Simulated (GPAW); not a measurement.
## NiO2 in GPAW: the effect of functional

The system is NiO2.

```xyz
3
Lattice="2.7988 0.0000 0.0000 -1.3994 2.4238 0.0000 0.0000 0.0000 4.6183" Properties=species:S:1:pos:R:3 pbc="T T T"
Ni    0.0000    0.0000    2.3091
O     0.0000    1.6159    1.3576
O     1.3994    0.8079    3.2607
```

The cell comes from a database or a generator and needn't be the stable form of this composition.

Alike in all runs:

* Program: GPAW 26.7.0
* Task: band structure
* Cutoff: 800 eV
* Basis: pw
* k mesh: 8 × 8 × 5
* Occupations: fermi-dirac, width 0.05 eV
* Spin: collinear spin, ferromagnetic start
* Starting moments: [1.0, 0.0, 0.0] μB

```tsv
functional	potentials or basis	gap on the mesh (eV)	pressure (GPa)	largest force (eV/Å)
LDA	the program's PAW data sets (release 1.2.1) made for this functional	?	?	?
PBE	GPAW PAW data sets (gpaw-data 1.2.1)	1.05	6.9	0.26
PBEsol	PAW data sets generated in the run's folder for this functional	0.98	-0.9	0.20
```

Q: What does the run with functional LDA give?

A: gap on the mesh 0.91 eV; pressure -9.4 GPa; largest force 0.73 eV/Å.

Caveats: the stock nickel data set gives pressures a few GPa off other programs; the run has no moments, though such compounds are often magnetic; a magnetic state may lie lower.

A k mesh can miss the band edges.

Wall time of the runs with 3 atoms in the input: LDA band structure, 2.9 min; PBEsol band structure, 3 min; PBE band structure, 3 min. They ran on one thread of Arm Neoverse N1. Each time covers all that its run computed. The hosts were shared with other jobs.
